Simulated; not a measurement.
The geometry is COD entry 1510492, unchecked; take it as a test cell.

CuAu$_{3}$: DFT, PBE, all-electron LAPW, scalar-relativistic.

```yaml
crystal:
  lattice:
    - [3.98, 0.0, 0.0]
    - [0.0, 3.98, 0.0]
    - [0.0, 0.0, 3.98]
  atoms:
    - { symbol: Cu, position: [0.0, 0.0, 0.0] }
    - { symbol: Au, position: [0.0, 0.5, 0.5] }
    - { symbol: Au, position: [0.5, 0.0, 0.5] }
    - { symbol: Au, position: [0.5, 0.5, 0.0] }
kpoints:
  mp_grid: { grid: [10, 10, 10] }
  band_path:
    path:
      - [0.0, 0.0, 0.0]
      - [0.0, 0.5, 0.0]
      - [0.5, 0.5, 0.0]
      - [0.0, 0.0, 0.0]
      - [0.5, 0.5, 0.5]
      - [0.0, 0.5, 0.0]
      - [0.5, 0.5, 0.5]
      - [0.5, 0.5, 0.0]
    npoints: 8
scf:
  occupations: { method: fermi_dirac, width: 0.05 }
hamiltonian:
  xc: pbe
  pseudopotentials: { kind: all_electron, lapw: { basis_error: 0.001 } }
output:
  forces: true
  stress: true
  eigenvalues: true
  populations: true
  dos: { projected: true, de: 0.2, e_range: [-14, 8] }
```

Output:

```
Cu: projections on atomic orbitals take those of the free atom 1s2 2s2 2p6 3s2 3p6 3d10 4s1, of charge +0.00 (hamiltonian.pseudopotentials.projection_atoms)
Au: projections on atomic orbitals take those of the free atom 1s2 2s2 2p6 3s2 3p6 3d10 4s2 4p6 4d10 4f14 5s2 5p6 5d10 6s1, of charge +0.00 (hamiltonian.pseudopotentials.projection_atoms)
LAPW: plane waves up to 8.301 Å⁻¹, error target 1.0e-3 eV per atom; small_component_spin mean_spin; Cu in spheres of 1.407 Å, 19 of its electrons in bands, Dirac shells []; Au in spheres of 1.407 Å, 43 of its electrons in bands, Dirac shells []
Engine: dft
Pseudopotentials: kind: all_electron
Pseudopotential: Cu, LAPW, valence charge 19, Koelling and Harmon's equation, gaussian nucleus
Pseudopotential: Au, LAPW, valence charge 43, Koelling and Harmon's equation, gaussian nucleus
Functional definition: PBE
  parameter kappa = 0.804
  parameter beta = 0.06672455060314922
  exchange = pbe_x(kappa = kappa, mu = beta*pi^2/3)
  correlation = pbe_c(beta = beta)
Crystal: 4 atoms, lattice volume = 63.045 Å³
Basis set: ecut = 262.548743050166 eV, 619 PW (Γ), exchange–correlation at level 2
Bands: 89, of which v1, the nominal top of the filled ones, is band 74 counted from 1 (73 counted from 0)
Symmetry: 48 space group operations
Space group: Pm-3m (ITA 221), of the structure as read, at distance tolerance 4.0e-5 Å
k-points: 56 of 1000
Non-local potential: Cu, projectors of the file, none
Non-local potential: Au, projectors of the file, none
Initial density: superposition of atomic densities (chi_scale 0.1, normalization cell, long waves kept (reshape's long-wave potential 0.00 eV rms))
Initial wavefunctions: plane waves of lowest kinetic energy (no species holds an atomic orbital)
Functional: x = pbe(κ = 0.804, μ = 0.2195149727645171), c = pbe(β = 0.06672455060314922)
iter 1 solved again at ethr=1.79e-4 eV; its pass at ethr=1.00e-1 eV (dr2=2.65e-1 eV) is discarded
SCF iter   1: F=—  HF=-1596710.323215 eV  |F-HF|=—  |Δ(HF+E_count)|=         —  Δρ=2.67e-2  dr2=2.65e-1  ethr=1.79e-4  ⟨swp⟩=3.0  Hψ=31231  notcnv=0
preconditioner: auto → LDOS  [metal: Δε(μ)=0.024 eV  Ē_g=14.118 eV  σ=0.050 eV  W_gap=0.12  n_scr=26 (ndim 8)  ℏωp=31.0 eV  f_vac=0.029  D(μ)=1.30/eV (n_scr^D=6)  β→1.0]
SCF iter   2: F=—  HF=-1596712.350301 eV  |F-HF|=—  |Δ(HF+E_count)|=    2.03e0  Δρ=1.41e-2  dr2=1.42e-1  ethr=1.79e-4  ⟨swp⟩=3.0  Hψ=16848  notcnv=0  recentre
preconditioner: auto → Kerker (q_TF=auto, 3.145 Å⁻¹)  [metal: Δε(μ)=0.108 eV  Ē_g=15.578 eV  σ=0.050 eV  W_gap=0.49  n_scr=26 (ndim 8)  ℏωp=31.0 eV  f_vac=0.010  D(μ)=0.73/eV (n_scr^D=0)  β→0.5]
SCF iter   3: F=—  HF=-1596708.997460 eV  |F-HF|=—  |Δ(HF+E_count)|=    3.35e0  Δρ=8.91e-3  dr2=4.03e-2  ethr=9.58e-5  ⟨swp⟩=3.0  Hψ=16459  notcnv=0
SCF iter   4: F=—  HF=-1596708.982690 eV  |F-HF|=—  |Δ(HF+E_count)|=   1.48e-2  Δρ=4.99e-3  dr2=1.41e-2  ethr=2.72e-5  ⟨swp⟩=2.0  Hψ=14372  notcnv=0
SCF iter   5: F=—  HF=-1596708.966011 eV  |F-HF|=—  |Δ(HF+E_count)|=   1.67e-2  Δρ=3.49e-3  dr2=7.53e-3  ethr=9.55e-6  ⟨swp⟩=2.0  Hψ=14072  notcnv=0
SCF iter   6: F=—  HF=-1596708.967626 eV  |F-HF|=—  |Δ(HF+E_count)|=   1.61e-3  Δρ=1.59e-3  dr2=1.98e-3  ethr=5.09e-6  ⟨swp⟩=2.0  Hψ=14106  notcnv=0
iter 7 solved again at ethr=9.11e-8 eV; its pass at ethr=1.34e-6 eV (dr2=1.35e-4 eV) is discarded
SCF iter   7: F=—  HF=-1596708.967953 eV  |F-HF|=—  |Δ(HF+E_count)|=   3.27e-4  Δρ=3.75e-4  dr2=1.35e-4  ethr=9.11e-8  ⟨swp⟩=2.0  Hψ=24628  notcnv=0
SCF iter   8: F=—  HF=-1596708.967922 eV  |F-HF|=—  |Δ(HF+E_count)|=   3.12e-5  Δρ=1.39e-4  dr2=1.10e-5  ethr=9.10e-8  ⟨swp⟩=2.0  Hψ=14454  notcnv=0
SCF iter   9: F=—  HF=-1596708.967925 eV  |F-HF|=—  |Δ(HF+E_count)|=   2.47e-6  Δρ=5.36e-5  dr2=2.90e-6  ethr=7.46e-9  ⟨swp⟩=2.1  Hψ=14465  notcnv=0
SCF iter  10: F=—  HF=-1596708.967925 eV  |F-HF|=—  |Δ(HF+E_count)|=   1.93e-7  Δρ=2.16e-5  dr2=7.45e-7  ethr=1.96e-9  ⟨swp⟩=2.0  Hψ=14454  notcnv=0
SCF iter  11: F=—  HF=-1596708.967925 eV  |F-HF|=—  |Δ(HF+E_count)|=   2.12e-7  Δρ=6.01e-6  dr2=1.99e-8  ethr=5.04e-10  ⟨swp⟩=2.0  Hψ=14454  notcnv=0
SCF iter  12: F=—  HF=-1596708.967925 eV  |F-HF|=—  |Δ(HF+E_count)|=   9.31e-9  Δρ=3.03e-6  dr2=5.89e-9  ethr=1.73e-11 (applied; sched 1.34e-11)  ⟨swp⟩=2.0  Hψ=14454  notcnv=0
SCF iter  13: F=-1596708.967924 eV  HF=-1596708.967925 eV  |F-HF|=7.68e-8  |Δ(HF+E_count)|=   5.12e-9  Δρ=2.49e-6  dr2=8.97e-9  ethr=1.73e-11 (applied; sched 3.98e-12)  ⟨swp⟩=2.0  Hψ=14454  notcnv=0
SCF 1 converged in 13 iterations: F = -1596708.967924 eV  dr2 = 8.97e-9
NSCF: frozen V_eff on 57 k-points
SCF converged after 13 iterations
Free energy (F): -1596708.967924 eV
Harris-Foulkes:  -1596708.967925 eV  (|F-HF|=7.68e-8)
Internal energy: -1596708.956221 eV  (E = F + TS)
E sigma→0 (E₀):  -1596708.962072 eV
Entropy (-TS):   -0.011704 eV (-2.926 meV/atom)
Fermi energy:    23.659772 eV
--- Per-component energies (eV) ---
  E_band       = -11974.165112
  E_kinetic    = 1814375.998237
  E_xc         = -31587.164161
  E_electrostatic = -3379497.790296  (all electrons and nuclei)
  E_smearing   = -0.011704  (= −TS)
  E_closure    = 0.000000  (closes the sum)
  E_atoms      = -1596695.522297  (free atoms, spherical and without spin; not in F)
  Σ components = -1596708.967924   (vs F -1596708.967924, Δ=0.00e0)
  Basis errors (estimates in eV, not in F): energy 1.7e-4 per atom: plane waves 1.5e-4 (1.1e-4 summed), levels above the bands 1.7e-147, relativity 4.5e-8, radial functions 2.6e-5, core shells 3.0e-8; eigenvalues (radial functions only) 2.4e-6; not estimated: angular momenta, meshes, grids; target (lapw.basis_error) 1.0e-3; muffin-tin radii Cu 1.407 Å, Au 1.407 Å
--- Forces (eV/Å), atoms counted from 1 ---
  atom   1  Cu     0.00000000    -0.00000000     0.00000000
  atom   2  Au    -0.00000000     0.00000000    -0.00000000
  atom   3  Au     0.00000000     0.00000000     0.00000000
  atom   4  Au     0.00000000     0.00000000     0.00000000
  max |Σ_I F_I| component: 6.71e-30 eV/Å
--- Stress (GPa, compression-positive) ---
        8.054337      -0.000000       0.000000
       -0.000000       8.054337       0.000000
        0.000000       0.000000       8.054337
  P = ⅓ Tr σ = 8.0543 GPa (80.543 kbar)
--- Band table (eV; the first three rows and the last of 56) ---
  k-point 0: bands = ["-299.3287", "-299.3287", "-299.3287", "-299.3287", "-299.3287", "-299.3287", "-299.3261", "-299.3261", "-299.3261", "-299.3216", "-299.3216", "-299.3216", "-299.3062", "-299.3062", "-299.3062", "-88.3820", "-82.0503", "-82.0325", "-82.0325", "-55.0804", "-55.0797", "-55.0797", "-55.0770", "-55.0770", "-55.0770", "-55.0677", "-55.0677", "-55.0677", "-55.0675", "-55.0675", "-55.0675", "-55.0647", "-55.0647", "-55.0647", "-55.0644", "-55.0644", "-55.0644", "-55.0574", "-55.0574", "-55.0574", "-45.7785", "-45.7785", "-45.7785", "-33.5928", "-33.5928", "-33.5928", "-33.4564", "-33.4564", "-33.4564", "-33.3928", "-33.3928", "-33.3928", "13.7063", "16.1366", "16.9652", "16.9652", "16.9652", "17.0787", "17.0787", "19.5089", "19.5089", "19.5089", "20.7733", "20.7733", "21.7255", "21.9983", "21.9983", "22.1093", "22.1093", "22.1093", "22.2075", "22.2075", "22.2075", "24.6582", "24.6582", "24.6582", "29.6364", "29.6364", "30.4394", "33.4316", "33.4316", "33.4316", "34.8322", "34.8322", "34.8322", "39.2827", "40.9476", "40.9476", "41.5659"]
  k-point 1: bands = ["-299.3287", "-299.3287", "-299.3287", "-299.3287", "-299.3287", "-299.3287", "-299.3261", "-299.3261", "-299.3261", "-299.3216", "-299.3216", "-299.3216", "-299.3062", "-299.3062", "-299.3062", "-88.3820", "-82.0499", "-82.0329", "-82.0325", "-55.0804", "-55.0797", "-55.0797", "-55.0770", "-55.0770", "-55.0770", "-55.0677", "-55.0677", "-55.0677", "-55.0675", "-55.0675", "-55.0675", "-55.0647", "-55.0647", "-55.0647", "-55.0644", "-55.0644", "-55.0644", "-55.0574", "-55.0574", "-55.0574", "-45.7785", "-45.7785", "-45.7785", "-33.5901", "-33.5901", "-33.5881", "-33.4571", "-33.4571", "-33.4565", "-33.3979", "-33.3949", "-33.3949", "13.8250", "16.2084", "16.9977", "17.0275", "17.0275", "17.0984", "17.1679", "19.4598", "19.5230", "19.5230", "20.6935", "20.7883", "21.6410", "21.7513", "21.7513", "21.9500", "21.9739", "22.1095", "22.1170", "22.1170", "22.2076", "23.9261", "25.1220", "25.1220", "29.6081", "29.8727", "30.9605", "33.4454", "33.4454", "33.4529", "34.4016", "34.8040", "34.8040", "39.3521", "40.9740", "41.7026", "41.8375"]
  k-point 2: bands = ["-299.3287", "-299.3287", "-299.3287", "-299.3287", "-299.3287", "-299.3287", "-299.3261", "-299.3261", "-299.3261", "-299.3216", "-299.3216", "-299.3216", "-299.3062", "-299.3062", "-299.3062", "-88.3820", "-82.0488", "-82.0340", "-82.0325", "-55.0804", "-55.0797", "-55.0797", "-55.0770", "-55.0770", "-55.0770", "-55.0677", "-55.0677", "-55.0677", "-55.0675", "-55.0675", "-55.0675", "-55.0647", "-55.0647", "-55.0647", "-55.0645", "-55.0645", "-55.0644", "-55.0574", "-55.0574", "-55.0574", "-45.7785", "-45.7785", "-45.7785", "-33.5827", "-33.5827", "-33.5746", "-33.4593", "-33.4593", "-33.4569", "-33.4125", "-33.4002", "-33.4002", "14.1730", "16.4102", "17.0889", "17.1435", "17.2123", "17.2123", "17.4243", "19.3256", "19.5502", "19.5502", "20.4623", "20.8259", "21.0381", "21.0381", "21.3901", "21.8059", "21.9148", "21.9219", "21.9219", "22.1101", "22.2079", "22.5229", "26.1142", "26.1142", "29.5306", "29.6138", "32.7691", "33.1102", "33.1102", "33.5552", "33.5593", "35.1279", "35.1279", "39.5342", "40.8047", "41.9595", "42.2296"]
  k-point 55: bands = ["-299.3287", "-299.3287", "-299.3287", "-299.3287", "-299.3287", "-299.3287", "-299.3261", "-299.3261", "-299.3261", "-299.3216", "-299.3216", "-299.3216", "-299.3062", "-299.3062", "-299.3062", "-88.3820", "-82.0384", "-82.0384", "-82.0384", "-55.0799", "-55.0799", "-55.0799", "-55.0775", "-55.0775", "-55.0760", "-55.0679", "-55.0679", "-55.0679", "-55.0673", "-55.0673", "-55.0673", "-55.0650", "-55.0650", "-55.0650", "-55.0641", "-55.0641", "-55.0641", "-55.0578", "-55.0571", "-55.0571", "-45.7786", "-45.7786", "-45.7786", "-33.6713", "-33.5547", "-33.5547", "-33.5547", "-33.4193", "-33.4193", "-33.3875", "-33.3875", "-33.3875", "16.3706", "16.4360", "16.4360", "16.4360", "18.6416", "18.6416", "18.6416", "19.4559", "19.4559", "19.4559", "19.9937", "19.9937", "21.7542", "21.7542", "21.7542", "22.0088", "22.0088", "22.0088", "22.0447", "22.0447", "22.5523", "22.5951", "22.5951", "22.5951", "26.6883", "26.6883", "26.6883", "27.8331", "38.3383", "38.7076", "38.7076", "38.7076", "40.1533", "40.1533", "40.1533", "41.6298", "41.6298"]
--- Löwdin populations: 4 sites ---
  site symbol       q [e]
     0     Cu     28.8147
     1     Au     78.8466
     2     Au     78.8466
     3     Au     78.8466
  spilling = 0.002426 (of n_electrons = 266.000000)
```

populations.tsv:

```
# site	symbol	l	j	q
# orbitals = lowdin
# n_electrons = 266.000000
# spilling = 0.002426
# projection_atom_Cu: 1s2 2s2 2p6 3s2 3p6 3d10 4s1
# projection_atom_Au: 1s2 2s2 2p6 3s2 3p6 3d10 4s2 4p6 4d10 4f14 5s2 5p6 5d10 6s1
0	Cu	0_1S	-	1.999997
0	Cu	0_2S	-	1.999827
0	Cu	0_3S	-	1.995139
0	Cu	0_4S	-	0.990577
0	Cu	1_2P	-	5.999999
0	Cu	1_3P	-	5.999626
0	Cu	2_3D	-	9.829521
1	Au	0_1S	-	2.000000
1	Au	0_2S	-	1.999995
1	Au	0_3S	-	1.999935
1	Au	0_4S	-	1.999364
1	Au	0_5S	-	1.990910
1	Au	0_6S	-	1.122953
1	Au	1_2P	-	6.000000
1	Au	1_3P	-	6.000000
1	Au	1_4P	-	5.999990
1	Au	1_5P	-	5.998785
1	Au	2_3D	-	10.000000
1	Au	2_4D	-	9.999997
1	Au	2_5D	-	9.734699
1	Au	3_4F	-	13.999996
2	Au	0_1S	-	2.000000
2	Au	0_2S	-	1.999995
2	Au	0_3S	-	1.999935
2	Au	0_4S	-	1.999364
2	Au	0_5S	-	1.990910
2	Au	0_6S	-	1.122953
2	Au	1_2P	-	6.000000
2	Au	1_3P	-	6.000000
2	Au	1_4P	-	5.999990
2	Au	1_5P	-	5.998785
2	Au	2_3D	-	10.000000
2	Au	2_4D	-	9.999997
2	Au	2_5D	-	9.734699
2	Au	3_4F	-	13.999996
3	Au	0_1S	-	2.000000
3	Au	0_2S	-	1.999995
3	Au	0_3S	-	1.999935
3	Au	0_4S	-	1.999364
3	Au	0_5S	-	1.990910
3	Au	0_6S	-	1.122953
3	Au	1_2P	-	6.000000
3	Au	1_3P	-	6.000000
3	Au	1_4P	-	5.999990
3	Au	1_5P	-	5.998785
3	Au	2_3D	-	10.000000
3	Au	2_4D	-	9.999997
3	Au	2_5D	-	9.734699
3	Au	3_4F	-	13.999996
```

Cost: the run behind this (4 atoms in its input) took 3.3 min on one thread (processor not recorded). The program was a development build.
